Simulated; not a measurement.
The cell is COD entry 9008696, as deposited and not checked against the literature; nothing was relaxed.

A run of the program printed the following.

```
hamiltonian.pseudopotentials.datasets: crystal makes datasets for this crystal and solves the spheres of its atoms anew in each pass: cutoff 240.0 eV, the density's 960.0 eV; for an error of 0.50 meV an atom under PBE, 1.0 meV for the cell; an energy difference from a run of another recipe may be off by several times the error for the cell, under r2SCAN by more, where some 0.1 meV an atom stays at smaller errors; Te in spheres of 1.376 Å, 6 of its electrons in bands, 10 on its site; Pb in spheres of 1.376 Å, 14 of its electrons in bands; only band paths and densities of states list, in semicore columns, the levels of the semicore shells that are solved separately: 4d of Te
Te, Pb: output.efg is read without spin–orbit coupling, which moves field gradients at and beside such atoms by some per cent and up to a factor of two; PAW files take it under magnetization.noncollinear and magnetization.spin_orbit
Engine: dft
Pseudopotentials: kind: all_electron
Pseudopotential: Te, paw, valence charge 16, recommended cutoff 240 eV (normal), Koelling and Harmon's equation, gaussian nucleus
Pseudopotential: Pb, paw, valence charge 14, recommended cutoff 240 eV (normal), Koelling and Harmon's equation, gaussian nucleus
Functional definition: PBE
  parameter kappa = 0.804
  parameter beta = 0.06672455060314922
  exchange = pbe_x(kappa = kappa, mu = beta*pi^2/3)
  correlation = pbe_c(beta = beta)
Crystal: 2 atoms, lattice volume = 67.209 Å³
Basis set: ecut = 240 eV, 537 PW (Γ), exchange–correlation on 48×48×48 points (8 copies of the dense FFT grid, shifted against one another)
Bands: 14, of which v1, the nominal top of the filled ones, is band 10 counted from 1 (9 counted from 0)
Symmetry: 48 space group operations
Space group: Fm-3m (ITA 225), of the structure as read, at distance tolerance 4.1e-5 Å
k-points: 56 of 1331
Non-local potential: Te, projectors of the file, l = 0: 1, l = 1: 1
Non-local potential: Pb, projectors of the file, l = 0: 1, l = 1: 1, l = 2: 2
PAW form: soft (Blöchl's): semilocal exchange-correlation on the pseudo side does not see the compensation charge
PAW one-centre angular grid: Te, 110 points (default); XC on its mesh's 1857 points in the sphere
PAW one-centre angular grid: Pb, 590 points (default); XC on its mesh's 1809 points in the sphere
Initial density: superposition of atomic densities (neutral atoms: chi_scale 0, normalization atom)
Initial wavefunctions: pseudopotential atomic-orbital guess
Functional: x = pbe(κ = 0.804, μ = 0.2195149727645171), c = pbe(β = 0.06672455060314922)
iter 1 solved again at ethr=2.32e-3 eV; its pass at ethr=1.00e-1 eV (dr2=4.64e-1 eV) is discarded
SCF iter   1: F=—  HF=-752951.883804 eV  |F-HF|=—  |Δ(HF+E_count)|=         —  Δρ=1.72e-2  dr2=4.63e-1  ethr=2.32e-3  ⟨swp⟩=4.6  Hψ=4672  notcnv=0
preconditioner: auto → none  [insulator: Δε(μ)=0.969 eV  Ē_g=14.466 eV  σ=0.080 eV  W_gap=1.00  n_scr=14 (ndim 8)  ℏωp=20.3 eV  f_vac=0.000  D(μ)=0.00/eV (n_scr^D=0)  ε∞_Penn≈3.0]
iter 2 solved again at ethr=1.46e-4 eV; its pass at ethr=2.31e-3 eV (dr2=2.93e-2 eV) is discarded
SCF iter   2: F=—  HF=-752951.757849 eV  |F-HF|=—  |Δ(HF+E_count)|=   1.26e-1  Δρ=6.35e-3  dr2=3.02e-2  ethr=1.46e-4  ⟨swp⟩=2.0  Hψ=3788  notcnv=0  defer=1
SCF iter   3: F=—  HF=-752951.750986 eV  |F-HF|=—  |Δ(HF+E_count)|=   6.86e-3  Δρ=2.97e-3  dr2=5.49e-3  ethr=1.46e-4  ⟨swp⟩=3.0  Hψ=1555  notcnv=0
SCF iter   4: F=—  HF=-752951.751684 eV  |F-HF|=—  |Δ(HF+E_count)|=   6.97e-4  Δρ=7.15e-4  dr2=2.86e-4  ethr=2.74e-5  ⟨swp⟩=2.1  Hψ=1387  notcnv=0
SCF iter   5: F=—  HF=-752951.753980 eV  |F-HF|=—  |Δ(HF+E_count)|=   2.30e-3  Δρ=1.22e-4  dr2=6.37e-6  ethr=1.43e-6  ⟨swp⟩=2.9  Hψ=1932  notcnv=0
SCF iter   6: F=—  HF=-752951.753983 eV  |F-HF|=—  |Δ(HF+E_count)|=   3.46e-6  Δρ=2.91e-5  dr2=2.91e-7  ethr=3.19e-8  ⟨swp⟩=3.0  Hψ=1799  notcnv=0
SCF iter   7: F=-752951.753984 eV  HF=-752951.753984 eV  |F-HF|=2.64e-8  |Δ(HF+E_count)|=   3.66e-7  Δρ=4.33e-6  dr2=1.68e-8  ethr=1.46e-9  ⟨swp⟩=3.0  Hψ=1641  notcnv=0
SCF 1 converged in 7 iterations: F = -752951.753984 eV  dr2 = 1.68e-8
  Residual-converged pass: ⟨swp⟩=3.3  Hψ=1834  notcnv=0  max |occ|·‖R‖ = 5.2e-6 eV (tolerance 5.3e-6 eV)  dr2=1.68e-8  dr2_onsite=2.46e-8  max |Δocc| = 1.7e-8
  greatest PAW one-centre occupation: 0.978 electrons in one spin orbital (limit 2), on the Pb atom at site 1 (counted from 0), in its partial waves of l = 2
NSCF: frozen V_eff on 57 k-points
SCF converged after 7 iterations
Free energy (F): -752951.753984 eV
Harris-Foulkes:  -752951.753984 eV  (|F-HF|=2.64e-8)
Internal energy: -752951.753859 eV  (E = F + TS)
E sigma→0 (E₀):  -752951.753921 eV
Entropy (-TS):   -0.000125 eV (-0.063 meV/atom)
Past the cutoff: the bands carry plane waves up to 1.75 times it, of which those up to 1.5 times it add -0.000382 eV an atom, each by itself; the spheres take 0.000599 eV an atom off the energy for waves past 1.75 times it
By the cutoff:   a pressure is off by up to 0.008 GPa (1.2 times the spheres' own share and the shells' term, over an atom's volume, and 0.004 GPa: a bound that held against runs at twice the plane waves)
Past the cutoffs: a stress includes 0.0020 GPa for waves and charges beyond them, in addition to the slope of what the spheres take
In the spheres:  the bands' charges fall short by 3.2e-6 e at most (sound up to 1e-3), those of shells solved beside the bands by 3.6e-7 e (sound up to 5e-4)
Fermi energy:    12.298758 eV
--- Per-component energies (eV) ---
  The terms above E_closure are by the made datasets' own strengths, without shells solved beside the bands.
--- Forces (eV/Å), atoms counted from 1 ---
  atom   1  Te     0.00000000    -0.00000000    -0.00000000
  atom   2  Pb    -0.00000000    -0.00000000     0.00000000
  max |Σ_I F_I| component: 2.85e-29 eV/Å
--- Stress (GPa, compression-positive) ---
        2.313573      -0.000000       0.000000
       -0.000000       2.313573       0.000000
        0.000000      -0.000000       2.313573
  P = ⅓ Tr σ = 2.3136 GPa (23.136 kbar)
  It holds what live shells' own plane waves past their cutoff add
--- PAW observables at the nuclei: V_zz in 10²¹ V/m², potentials from the cell's mean, atoms counted from 1 ---
  atom   1  Te V_zz =    +0.000000   η = 0.0000   by run symmetry: forbidden
            electrostatic potential = -8649.351404 V   contact ρ = 1468574.530441 e/Å³
  atom   2  Pb V_zz =    +0.000000   η = 0.0000   by run symmetry: forbidden
            electrostatic potential = -17478.543727 V   contact ρ = 16521487.348592 e/Å³
--- Band table (eV; the first three rows and the last of 56) ---
  k-point 0: bands = ["-4.8461", "-4.8461", "-4.8372", "-4.8372", "-4.8372", "-0.1618", "6.3121", "10.5255", "10.5255", "10.5255", "15.9724", "15.9724"]
  k-point 1: bands = ["-4.8471", "-4.8471", "-4.8370", "-4.8361", "-4.8361", "-0.0904", "6.0674", "10.5465", "10.5465", "10.6672", "15.5071", "15.6243"]
  k-point 2: bands = ["-4.8504", "-4.8504", "-4.8365", "-4.8326", "-4.8326", "0.1197", "5.4541", "10.6114", "10.6114", "10.9817", "14.6441", "14.9038"]
  k-point 55: bands = ["-4.8909", "-4.8487", "-4.8320", "-4.8272", "-4.8117", "1.6707", "3.8839", "7.9889", "8.3333", "11.3939", "13.6678", "16.8330"]
```

The cell and starting positions:

```
CELL_PARAMETERS angstrom
0.00000 3.22700 3.22700
3.22700 0.00000 3.22700
3.22700 3.22700 0.00000
ATOMIC_POSITIONS crystal
Te 0.50000 0.50000 0.50000
Pb 0.00000 0.00000 0.00000
```

Parts of the input that the log doesn't repeat:

```yaml
  band_path:
    path:
      - [0.0, 0.0, 0.0]
      - [0.5, 0.0, 0.5]
      - [0.625, 0.25, 0.625]
      - [0.375, 0.375, 0.75]
      - [0.0, 0.0, 0.0]
      - [0.5, 0.5, 0.5]
      - [0.5, 0.25, 0.75]
      - [0.5, 0.0, 0.5]
    npoints: 8
output:
  forces: true
  stress: true
  eigenvalues: true
  efg: { contact_densities: true }
```

Write the input that produced this log.


```yaml
crystal:
  lattice:
    - [0.0, 3.227, 3.227]
    - [3.227, 0.0, 3.227]
    - [3.227, 3.227, 0.0]
  atoms:
    - { symbol: Te, position: [0.5, 0.5, 0.5] }
    - { symbol: Pb, position: [0.0, 0.0, 0.0] }
kpoints:
  mp_grid: { grid: [11, 11, 11] }
  band_path:
    path:
      - [0.0, 0.0, 0.0]
      - [0.5, 0.0, 0.5]
      - [0.625, 0.25, 0.625]
      - [0.375, 0.375, 0.75]
      - [0.0, 0.0, 0.0]
      - [0.5, 0.5, 0.5]
      - [0.5, 0.25, 0.75]
      - [0.5, 0.0, 0.5]
    npoints: 8
scf:
  occupations: { method: fermi_dirac, width: 0.08 }
hamiltonian:
  xc: pbe
  pseudopotentials: { kind: all_electron, datasets: crystal }
output:
  forces: true
  stress: true
  eigenvalues: true
  efg: { contact_densities: true }
```
This is the input that was run; digits and keys that the log doesn't show could differ in an equivalent one.

Timing: the run behind this (2 atoms in its input) needed 9.4 s of wall time on one thread (processor not recorded). The program was a development build.
